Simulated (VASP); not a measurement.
**CdPS3: equation of state with PBE**

The system is CdPS3.

```
Cd S P
1.0
     3.12669    1.80519    6.73378
    -3.12669    1.80519    6.73378
     0.00000   -3.61039    6.73378
Cd S P
2 6 2
Direct
  0.33414 0.33414 0.33414
  0.66586 0.66586 0.66586
  0.22695 0.60496 0.91768
  0.39504 0.08232 0.77305
  0.08232 0.77305 0.39504
  0.77305 0.39504 0.08232
  0.60496 0.91768 0.22695
  0.91768 0.22695 0.60496
  0.05530 0.05530 0.05530
  0.94470 0.94470 0.94470
```

Measurements of this composition are mostly on another form, of space group No. 12.

* Program: VASP 6.6.1
* Task: equation of state
* Functional: PBE
* Potentials or basis: VASP PAW PBE potentials, release 64 (Cd, S, P)
* Cutoff: 520 eV
* k mesh: 5 × 5 × 5
* Occupations: fermi-dirac, width 0.05 eV
* Spin: no spin polarisation

The equilibrium volume is 23.45 Å³/atom. The bulk modulus at fixed shape and positions is 67 GPa and the pressure derivative of the bulk modulus is 4.5.

Energy against volume, from the lowest point:
```
volume (Å³/atom)  energy (meV/atom)
          21.436              42.22
          21.892              24.17
          22.348              11.48
          22.804               3.59
          23.260               0.00
          23.717               0.28
          24.173               4.02
```

All runs of the series together: 58 min on 1 thread of AMD EPYC 7R13 Processor (Zen 3) (shared host).

Caveat: the cell was scaled at fixed shape and fractional positions, which overstates the stiffness of a crystal with free parameters, most of all of layers and chains.
